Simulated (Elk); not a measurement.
# Cu (P6_3/mmc) in Elk: reference runs

Reference runs on Cu: the cell as given and a disturbed copy.

Everything below comes from runs of Elk 11.2.3 (patched build). Logs are shortened: lines on timing, memory, paths and dates and some standing lists are left out, and cuts for length are marked.

### Step 1. The crystal as given

The structure is hexagonal, space group P6_3/mmc (No. 194). Conventional cell: a = 2.534 Å, b = 2.534 Å, c = 4.113 Å, α = 90.00°, β = 90.00°, γ = 120.00°. Cu (site symmetry -6m2) is surrounded by 12 Cu at 2.52 to 2.53 Å.

This isn't the form of Cu at room conditions, which is fcc.

### Step 2. Single point, PBEsol

elk.in reads:

```
tasks
  0
  33
  43
  53

xctype
  22

rgkmax
  10.0

gmaxvr
  20.0

lmaxapw
  10

lmaxo
  10

nrmtscf
  1.5

nxlo
  2

lorbcnd
  .true.

nempty
  8

epspot
  1e-06

epsengy
  1e-05

maxscl
  120

stype
  3

swidth
  0.001837466

tforce
  .true.

plot3d
  0 0 0
  1 0 0
  0 1 0
  0 0 1
  13 13 21

tshift
  .false.

sppath
  './'

avec
  4.78874867925 0.00000000000 0.00000000000
  -2.39437433962 4.14717800858 0.00000000000
  0.00000000000 0.00000000000 7.77163285808

atoms
  1
  'Cu.in'
  2
  0.6666666667 0.3333333333 0.7500000000   0.000 0.000 0.000
  0.3333333333 0.6666666667 0.2500000000   0.000 0.000 0.000

ngridk
  12 12 7
```

Cu.in reads:

```
 'Cu'                                       : spsymb
 'copper'                                   : spname
  -29.0000                                  : spzn
   115837.2717                              : spmass
  0.371391E-06    2.2300    42.9740    500    : rminsp, rmt, rmaxsp, nrmt
  10                                        : nstsp
   1   0   1   2.00000  T                   : nsp, lsp, ksp, occsp, spcore
   2   0   1   2.00000  T
   2   1   1   2.00000  T
   2   1   2   4.00000  T
   3   0   1   2.00000  T
   3   1   1   2.00000  F
   3   1   2   4.00000  F
   3   2   2   4.00000  F
   3   2   3   6.00000  F
   4   0   1   1.00000  F
   1                                        : apword
    0.1500   0  F                           : apwe0, apwdm, apwve
   0                                        : nlx
   5                                        : nlorb
   0   2                                    : lorbl, lorbord
    0.1500   0  F                           : lorbe0, lorbdm, lorbve
    0.1500   1  F
   1   2                                    : lorbl, lorbord
    0.1500   0  F                           : lorbe0, lorbdm, lorbve
    0.1500   1  F
   2   2                                    : lorbl, lorbord
    0.1500   0  F                           : lorbe0, lorbdm, lorbve
    0.1500   1  F
   1   2                                    : lorbl, lorbord
    0.1500   0  F                           : lorbe0, lorbdm, lorbve
   -2.6152   0  T
   2   2                                    : lorbl, lorbord
    0.1500   0  F                           : lorbe0, lorbdm, lorbve
   -0.1918   0  T
```

Potentials or basis: APW+lo converged.

Started as:

```sh
$ OMP_NUM_THREADS=2 elk
```

INFO.OUT:

```text
┌─────────────────────────┐
│ Elk code version 11.2.3 │
└─────────────────────────┘

All units are atomic (Hartree, Bohr, etc.)

┌─────────────────────────────────────────────────┐
│ Ground-state run starting from atomic densities │
└─────────────────────────────────────────────────┘

Lattice vectors :
   4.788748679       0.000000000       0.000000000
  -2.394374340       4.147178009       0.000000000
   0.000000000       0.000000000       7.771632858

Reciprocal lattice vectors :
   1.312072470      0.7575253937      -0.000000000
   0.000000000       1.515050787       0.000000000
   0.000000000      -0.000000000      0.8084768570

Unit cell volume      :    154.3430215
Brillouin zone volume :    1.607135918

Muffin-tin inner radius fraction :   0.1000000000E-01

Nuclei treated as point charges

Species : 1 (Cu)
 parameters loaded from : Cu.in
 name : copper
 nuclear charge    :   -29.00000000
 electronic charge :    29.00000000
 atomic mass :    115837.2717
 muffin-tin radius :    2.230000000
 number of radial points in muffin-tin :    749
 inner part over the whole radius :   0.9811377055E-02
 number on inner part of muffin-tin    :    533
 approximate nuclear radius :   0.7406004541E-04
 number of mesh points to nuclear radius :    267
 atomic positions (lattice), magnetic fields (Cartesian) :
  1 :  -0.33333333  0.33333333 -0.25000000    0.00000000  0.00000000  0.00000000
  2 :   0.33333333 -0.33333333  0.25000000    0.00000000  0.00000000  0.00000000

Total number of atoms per unit cell :    2
Total muffin-tin volume :    92.90373925
 ratio of muffin-tin to unit cell volume :   0.6019302872

Spin treatment :
 spin-unpolarised

Number of Bravais lattice symmetries :   24
Number of crystal symmetries         :   24
Crystal has inversion symmetry
Real symmetric eigensolver will be used

k-point grid :     12    12     7
k-point offset :    0.000000000       0.000000000       0.000000000
k-point set is reduced with full crystal symmetry group
Total number of k-points :       76

Muffin-tin radius times maximum |G+k| :    10.00000000
 using average radius
Maximum |G+k| for APW functions       :    4.484304933
Maximum (1/2)|G+k|²                   :    10.05449536
Maximum |G| for potential and density :    20.00000000
Constant for pseudocharge density :   11
 order of it for each species :   18
 order of it for pair densities of each species (exact exchange by exxq0 0: 22) :   18
Radial integration step length :    1

G-vector grid sizes :     32    32    50
Number of G-vectors :    20857

Maximum angular momentum used for
 APW functions            :   10
 outer part of muffin-tin :   10
 inner part of muffin-tin :    2

Total nuclear charge    :   -58.00000000
Total core charge       :    24.00000000
Total valence charge    :    34.00000000
Total excess charge     :    0.000000000
Total electronic charge :    58.00000000

Effective Wigner radius, rₛ :   0.8596535580

Number of empty states         :     16
Total number of valence states :     34
Total number of core states    :     24

Conduction state local-orbitals added automatically
Third-order local-orbitals added for an l without core states : F
Total number of local-orbitals :    308

Exchange-correlation functional :     22     0     0
 PBEsol, Phys. Rev. Lett. 100, 136406 (2008)
 gradient requirement :    1
 generalised gradient approximation (GGA)

Smearing type :    3
 Fermi-Dirac
Smearing width :   0.1837466000E-02
Effective electronic temperature (K) :    580.2258717

Mixing type :    3
 Broyden mixing, J. Phys. A: Math. Gen. 17, L317 (1984)

Kohn-Sham potential initialised from atomic data

┌──────────────────────────────┐
│ Self-consistent loop started │
└──────────────────────────────┘

┌─────────────────┐
│ Loop number : 1 │
└─────────────────┘

Energies :
 Fermi                       :     0.22090979395731
 sum of occupied eigenvalues :     -1893.3081566265
 electron kinetic            :      3346.5908307170
 core electron kinetic       :      2993.9902108252
 Coulomb                     :     -6522.9073901780
 Coulomb potential           :     -5090.7791376263
 nuclear-nuclear             :     -570.50901510040
 electron-nuclear            :     -6833.3123575800
 Madelung                    :     -3977.5178213649
 xc potential                :     -149.11984971724
 exchange                    :     -127.86734008541
 correlation                 :     -3.1839072499781
 electron entropic           :    -0.47904781106768E-03
 total energy                :     -3307.3682858442

Density of states at Fermi energy :    45.98142145
 (states/Hartree/unit cell)

Estimated indirect band gap :   0.6100072814E-03
 from k-point 15 to k-point 71
Estimated direct band gap   :   0.1833653608E-01
 at k-point 71

Charges :
 core                        :    24.00000000
 valence                     :    34.00000000
 interstitial                :    2.642025505
 muffin-tins (core leakage)
  species : 1 (Cu)
   atom 1                    :    27.67898725     (  0.4644981690E-03)
   atom 2                    :    27.67898725     (  0.4644981690E-03)
 total in muffin-tins        :    55.35797450
 total calculated charge     :    57.99907224
 total charge                :    58.00000000
 error                       :   0.9277567711E-03

┌─────────────────┐
│ Loop number : 2 │
└─────────────────┘

Energies :
 Fermi                       :     0.21913504926541
 sum of occupied eigenvalues :     -1893.5050963766
 electron kinetic            :      3347.7573863417
 core electron kinetic       :      2994.3091230569
 Coulomb                     :     -6523.6700634354
 Coulomb potential           :     -5090.4081742879
 nuclear-nuclear             :     -570.50901510040
 electron-nuclear            :     -6835.2065302542
 Madelung                    :     -3978.4659762915
 xc potential                :     -150.85430843047
 exchange                    :     -127.93355407935
 correlation                 :     -3.1843110494875
 electron entropic           :    -0.48289768074947E-03
 total energy                :     -3307.0310251202

Density of states at Fermi energy :    46.52551577
 (states/Hartree/unit cell)

Estimated indirect band gap :   0.9297926599E-03
 from k-point 15 to k-point 17
Estimated direct band gap   :   0.1878958665E-01
 at k-point 71

Charges :
 core                        :    24.00000000
 valence                     :    34.00000000
 interstitial                :    2.620304521
 muffin-tins (core leakage)
  species : 1 (Cu)
   atom 1                    :    27.68984774     (  0.4622211200E-03)
   atom 2                    :    27.68984774     (  0.4622211200E-03)
 total in muffin-tins        :    55.37969548
 total calculated charge     :    57.99907677
 total charge                :    58.00000000
 error                       :   0.9232297162E-03

RMS change in Kohn-Sham potential (target) :   0.3406781468     (  0.1000000000E-05)
Absolute change in total energy (target)   :   0.3372607240     (  0.1000000000E-04)

[... 15 loops left out; their totals and residuals stand in TOTENERGY.OUT and RMSDVS.OUT ...]

┌──────────────────┐
│ Loop number : 18 │
└──────────────────┘

Energies :
 Fermi                       :     0.29664573926635
 sum of occupied eigenvalues :     -1890.8167054958
 electron kinetic            :      3363.6121028034
 core electron kinetic       :      2994.0597629417
 Coulomb                     :     -6538.4481861899
 Coulomb potential           :     -5080.6687439932
 nuclear-nuclear             :     -570.50901510040
 electron-nuclear            :     -6874.3942960726
 Madelung                    :     -3998.1138141933
 xc potential                :     -173.76006430594
 exchange                    :     -129.36016060656
 correlation                 :     -3.1934117659981
 electron entropic           :    -0.29865984536473E-03
 total energy                :     -3307.3899544189

Density of states at Fermi energy :    27.32098483
 (states/Hartree/unit cell)

Estimated indirect band gap :   0.1518701496E-02
 from k-point 27 to k-point 7
Estimated direct band gap   :   0.3144487548E-01
 at k-point 71

Charges :
 core                        :    24.00000000
 valence                     :    34.00000000
 interstitial                :    2.121143452
 muffin-tins (core leakage)
  species : 1 (Cu)
   atom 1                    :    27.93942827     (  0.4147814081E-03)
   atom 2                    :    27.93942827     (  0.4147814081E-03)
 total in muffin-tins        :    55.87885655
 total calculated charge     :    57.99917121
 total charge                :    58.00000000
 error                       :   0.8287886604E-03

RMS change in Kohn-Sham potential (target) :   0.3457872595E-08 (  0.1000000000E-05)
Absolute change in total energy (target)   :   0.4971067028E-05 (  0.1000000000E-04)

Convergence targets achieved

┌──────────────────┐
│ Loop number : 19 │
└──────────────────┘

Energies :
 Fermi                       :     0.29664574038288
 sum of occupied eigenvalues :     -1890.8167053984
 electron kinetic            :      3363.6121028632
 core electron kinetic       :      2994.0597629378
 Coulomb                     :     -6538.4481862226
 Coulomb potential           :     -5080.6687440329
 nuclear-nuclear             :     -570.50901510040
 electron-nuclear            :     -6874.3942961012
 Madelung                    :     -3998.1138142062
 xc potential                :     -173.76006422876
 exchange                    :     -129.36016060621
 correlation                 :     -3.1934117659551
 electron entropic           :    -0.29865984594353E-03
 total energy                :     -3307.3899543914

Density of states at Fermi energy :    27.32098489
 (states/Hartree/unit cell)

Estimated indirect band gap :   0.1518701500E-02
 from k-point 27 to k-point 7
Estimated direct band gap   :   0.3144487544E-01
 at k-point 71

Charges :
 core                        :    24.00000000
 valence                     :    34.00000000
 interstitial                :    2.121143454
 muffin-tins (core leakage)
  species : 1 (Cu)
   atom 1                    :    27.93942827     (  0.4147814076E-03)
   atom 2                    :    27.93942827     (  0.4147814076E-03)
 total in muffin-tins        :    55.87885655
 total calculated charge     :    57.99917121
 total charge                :    58.00000000
 error                       :   0.8287886597E-03

┌──────────────────────────────┐
│ Self-consistent loop stopped │
└──────────────────────────────┘

Warning : core states of species 1 leak from the muffin-tin :   0.4147814076E-03

Wrote STATE.OUT

Warning : forces can be off the total's slope at a low rgkmax or by a GGA

Forces :
 species :    1 (Cu)
  atom :    1
   Hellmann-Feynman          :    -0.00000000   -0.00000000    0.00000000
   IBS                       :     0.00000000    0.00000000   -0.00000000
   total force               :    -0.00000000    0.00000000    0.00000000
   total magnitude           :     0.00000000
  atom :    2
   Hellmann-Feynman          :     0.00000000    0.00000000   -0.00000000
   IBS                       :    -0.00000000   -0.00000000    0.00000000
   total force               :     0.00000000   -0.00000000    0.00000000
   total magnitude           :     0.00000000
```

It took 1.9 min on 2 threads of Arm Neoverse V2, shared host; peak memory 0.18 GiB.

Results:

- Free energy: -89998.6655 eV
- Band gap on the k mesh: none (metal or under the smearing width)
- Density of states at the Fermi level: 1.00 states/eV per cell

Levels at points of the mesh, in eV from the Fermi level:
| k point | band 13 | band 14 | band 15 | band 16 | band 17 | band 18 | band 19 | band 20 | band 21 | band 22 |
| --- | --- | --- | --- | --- | --- | --- | --- | --- | --- | --- |
| (0.00, 0.00, 0.00) | -2.76 | -2.48 | -2.48 | -1.67 | -1.67 | -1.08 | 4.03 | 21.55 | 22.05 | 22.05 |
| (0.50, 0.00, 0.00) | -2.73 | -1.58 | -1.51 | -1.47 | 0.03 | 1.63 | 7.92 | 8.33 | 10.93 | 11.33 |

Caveat: forces at this basis size can be off by some per cent; some core charge leaks from the spheres.

### Step 3. Single point, PBEsol (atoms moved at random, drawn with an rms of 0.05 Å)

elk.in reads:

```
tasks
  0

xctype
  22

rgkmax
  8.0

gmaxvr
  14.0

lmaxapw
  10

lmaxo
  10

nrmtscf
  1.5

nempty
  8

epspot
  1e-06

epsengy
  1e-05

maxscl
  120

stype
  3

swidth
  0.001837466

tforce
  .true.

sppath
  './'

avec
  4.78874867925 0.00000000000 0.00000000000
  -2.39437433962 4.14717800858 0.00000000000
  0.00000000000 0.00000000000 7.77163285808

atoms
  1
  'Cu.in'
  2
  0.6697150000 0.3503390000 0.7439260000   0.000 0.000 0.000
  0.3545910000 0.6668970000 0.2486650000   0.000 0.000 0.000

ngridk
  12 12 7
```

Cu.in: that of step 2 with these lines changed.

```diff
@@ -4,3 +4,3 @@
    115837.2717                              : spmass
-  0.371391E-06    2.2300    42.9740    500    : rminsp, rmt, rmaxsp, nrmt
+  0.371391E-06    2.1800    42.9740    500    : rminsp, rmt, rmaxsp, nrmt
   10                                        : nstsp
```

Potentials or basis: APW+lo.

Started as:

```sh
$ OMP_NUM_THREADS=2 elk
```

Wall time 4.6 min (2 threads of Arm Neoverse V2, shared host); peak memory 0.16 GiB.

Results (log left out):

```yaml
Free_energy: -89998.5383 eV
Largest_force: 0.204 eV/Å
Band_gap_on_the_k_mesh: none (metal or under the smearing width)
Density_of_states_at_the_Fermi_level: 0.98 states/eV per cell
```

Forces on the atoms (eV/Å):
```
Cu   0.109 -0.061  0.161
Cu  -0.109  0.061 -0.161
```

Levels at points of the mesh, in eV from the Fermi level:
```csv
k point,band 15,band 16,band 17,band 18,band 19,band 20
"(0.00, 0.00, 0.00)",-2.39,-1.75,-1.60,-1.08,4.03,22.01
"(0.50, 0.00, 0.00)",-1.51,-1.48,-0.06,1.72,7.76,8.21
"(0.00, 0.50, 0.00)",-1.52,-1.48,-0.05,1.71,7.77,8.22
"(0.50, 0.50, 0.00)",-1.53,-1.45,0.20,1.45,8.25,8.68
```

Caveat: forces at this basis size can be off by some per cent; some core charge leaks from the spheres.
